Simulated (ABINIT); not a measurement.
**NbRu: single point with PBEsol**

NbRu:

```
CELL_PARAMETERS angstrom
3.00000 0.00000 0.00000
0.00000 3.00000 0.00000
0.00000 0.00000 3.38000
ATOMIC_POSITIONS crystal
Ru 0.49761 0.51163 0.51026
Nb 0.98821 0.99685 0.99057
```

The cell isn't the ideal one: atoms moved at random, drawn with an rms of 0.05 Å.

| Item | Value |
| --- | --- |
| Program | ABINIT 10.8.3 (patched build) |
| Task | single point |
| Functional | PBEsol |
| Potentials or basis | PseudoDojo NC SR PBEsol v0.4.1 standard |
| Cutoff | 1143 eV |
| k mesh | 9 × 9 × 8 |
| Occupations | fermi-dirac, width 0.05 eV |
| Spin | no spin polarisation |

```
Pressure                                              : 5.5 GPa
Largest force                                         : 0.380 eV/Å
Band gap on the k mesh                                : none (metal or under the smearing width)
Valence electrons inside the program's atomic spheres : Ru 12.93; Nb 9.41
```

Forces on the atoms (eV/Å):
```
Ru  -0.142 -0.220 -0.275
Nb   0.142  0.220  0.275
```

Stress tensor (GPa, compression positive):
```
6.33 0.04 0.03
0.04 6.11 0.05
0.03 0.05 4.04
```

Levels at points of the mesh, in eV from the Fermi level:
```csv
k point,band 12,band 13,band 14,band 15,band 16,band 17
"(0.00, 0.00, 0.00)",-2.38,-2.36,-1.36,0.25,1.67,3.85
"(0.00, 0.00, 0.50)",-2.65,-1.66,-1.58,-0.70,0.12,0.65
```

Run time: 7.6 min on 1 thread of Arm Neoverse V2, on a shared host, peak memory 0.32 GiB.
